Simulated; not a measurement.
# NbB2: band structure with r2SCAN+U

NbB2:

```
CELL_PARAMETERS angstrom
3.08600 0.00000 0.00000
-1.54300 2.67255 0.00000
0.00000 0.00000 3.30600
ATOMIC_POSITIONS crystal
Nb 0.00000 0.00000 0.00000
B 0.66667 0.33333 0.50000
B 0.33333 0.66667 0.50000
```

| Property | Result |
| --- | --- |
| Program | unnamed code |
| Task | band structure |
| Functional | r2SCAN |
| Potentials or basis | built-in PAW |
| Cutoff | 500 eV (not typed: the program's choice for these potentials) |
| k mesh | 10 × 10 × 8 |
| Occupations | fermi-dirac, width 0.05 eV |
| Spin | no spin polarisation |
| Hubbard terms | Nb d U = 1 eV |
| Path | [["G", "M", "K", "G", "A", "L", "H", "A"], ["L", "M"], ["K", "H"]] |
| Points for each segment of the path | 14 |
| Hubbard projectors | ortho-atomic (the default) |
| Double counting | fll (the default) |

```yaml
Pressure: 5.1 GPa
Band_gap_on_the_k_mesh: none (metal or under the smearing width)
```

Stress tensor (GPa, compression positive):
```
5.02 0.00 0.00
0.00 5.02 0.00
0.00 0.00 5.24
```

Levels at the corners of the path, in eV from the Fermi level:
```
point  band 5  band 6  band 7  band 8  band 9  band 10  band 11  band 12  band 13  band 14
    Γ  -15.37   -4.58   -4.58   -4.46   -3.47     1.39     1.39     3.37     3.37     4.47
    M  -11.27  -10.62   -5.57   -4.69   -4.56     0.39     1.78     2.75     3.42     6.22
    K   -9.88   -9.88   -9.01   -4.03   -4.03     0.03     0.03     1.25     7.80     7.80
    Γ  -15.37   -4.58   -4.58   -4.46   -3.47     1.39     1.39     3.37     3.37     4.47
    A  -12.94   -9.19   -2.10   -2.10   -1.84    -1.84    -1.21    -1.21     0.77     4.51
    L  -12.21   -8.83   -6.66   -6.20   -3.74     2.35     3.13     3.66     5.36     5.39
    H  -10.93  -10.93   -6.63   -4.65   -4.65     2.43     4.87     4.87     5.35     5.35
    A  -12.94   -9.19   -2.10   -2.10   -1.84    -1.84    -1.21    -1.21     0.77     4.51
    L  -12.21   -8.83   -6.66   -6.20   -3.74     2.35     3.13     3.66     5.36     5.39
    M  -11.27  -10.62   -5.57   -4.69   -4.56     0.39     1.78     2.75     3.42     6.22
    K   -9.88   -9.88   -9.01   -4.03   -4.03     0.03     0.03     1.25     7.80     7.80
    H  -10.93  -10.93   -6.63   -4.65   -4.65     2.43     4.87     4.87     5.35     5.35
```

Eigenvalues of the final occupation matrices:
```tsv
site	spin	trace	eigenvalues
site 1	1	2.06	0.39 0.40 0.40 0.44 0.44
```

Run time: 4.9 s on 2 threads of Arm Neoverse V1, with other jobs on the host, peak memory 0.38 GiB.

Caveat: U without spin polarisation on a metal has little footing; the PAW data sets come from PBE, with cores solved anew for the run's functional, which leaves a small shift of forces and pressure; the U is typed as a test and isn't derived for this compound.
